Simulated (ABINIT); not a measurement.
The system is InAs.

```xyz
4
Lattice="4.3114 0.0000 0.0000 -2.1557 3.7338 0.0000 0.0000 0.0000 7.0888" Properties=species:S:1:pos:R:3 pbc="T T T"
In    0.0000    2.4892    0.0042
In    2.1557    1.2446    3.5486
As    0.0000    2.4892    2.6577
As    2.1557    1.2446    6.2021
```

Measurements of this composition are mostly on another form, of space group No. 216.

Base run:

| Item | Value |
| --- | --- |
| Program | ABINIT 10.8.3 (patched build) |
| Functional | PBE |
| Potentials or basis | PseudoDojo NC SR PBE v0.5 standard |
| Cutoff | 1143 eV |
| k mesh | 5 × 5 × 3 |
| Occupations | fermi-dirac, width 0.05 eV |
| Spin | no spin polarisation |

Its results: band gap on the k mesh none (metal or under the smearing width); pressure 2.1 GPa; largest force 0.023 eV/Å.

**Question.** The run is repeated on the same cell with these changes: functional from PBE to PBEsol; potentials or basis from PseudoDojo NC SR PBE v0.5 standard to PseudoDojo NC SR PBEsol v0.4.1 standard; cutoff from 1143 eV to 1034 eV. What comes out?

**Answer.** Band gap on the k mesh none (metal or under the smearing width); pressure -1.1 GPa; largest force 0.017 eV/Å.

Caveats: this crystal is a semiconductor, whose small gap the functional closes, so the metal is an error of the method.

Wall-clock times with 4 atoms in the input: PBEsol single point, 2.5 min; PBE single point, 2.9 min. They ran on one thread of Arm Neoverse V1. Launch command: `abinit run.abi > log 2>&1`. This isn't a like-for-like benchmark. The hosts were shared with other jobs, which can slow a run.
